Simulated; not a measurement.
Compressing LiAlH4: a fit and a missing row

LiAlH4, P2_1/c, a = 4.669 Å, b = 6.891 Å, c = 7.857 Å, β = 112.3°. The structure is a COD entry; whether it is the stable form wasn't checked. The program: PBE+D3(BJ), PAW, 420 eV, Γ-centred 6×4×4 mesh on 24 atoms, Gaussian smearing 0.02 eV; no spin polarisation. Shape and atoms are relaxed at each volume; pressure is positive in compression.

```
V (Å³/atom) P (GPa)
      8.576        ?
      8.868     1.73
      9.161     1.09
      9.453     0.51
      9.745     0.00
     10.038    -0.45
     10.330    -0.86
     10.720    -1.33
```

Take V0 = 9.745 Å³/atom, fit the third-order Birch–Murnaghan form to the other rows, and predict the missing pressure.

With the Eulerian strain f = ½[(V0/V)^(2/3) − 1] and y = P/[3f(1 + 2f)^(5/2)], the form is the line y = B0 + 1.5 B0 (B0′ − 4) f. Rows (f, y): 0.03244, 15.19; 0.02103, 15.59; 0.01024, 15.78; -0.00978, 16.11; -0.01906, 16.57; -0.03080, 16.87. Means f = 0.0006783, y = 16.018; Σ(Δf)² = 0.003004, ΣΔfΔy = -0.07596; the slope is their ratio. y = 16.04 − 25.28 f GPa, so B0 = 16.0 GPa and B0′ = 4 + 2 × (-25.28)/(3 × 16.04) = 2.95. At V = 8.576, f = 0.04446, y = 14.916 and P = 2.46 GPa. The run gave 2.47 GPa, so the fit is 0.01 GPa too low, a small miss on the scale of the series.

Cost: 8 runs of about 6.6 core-minutes in all, on AMD EPYC 9R45 (Zen 5) (shared hosts).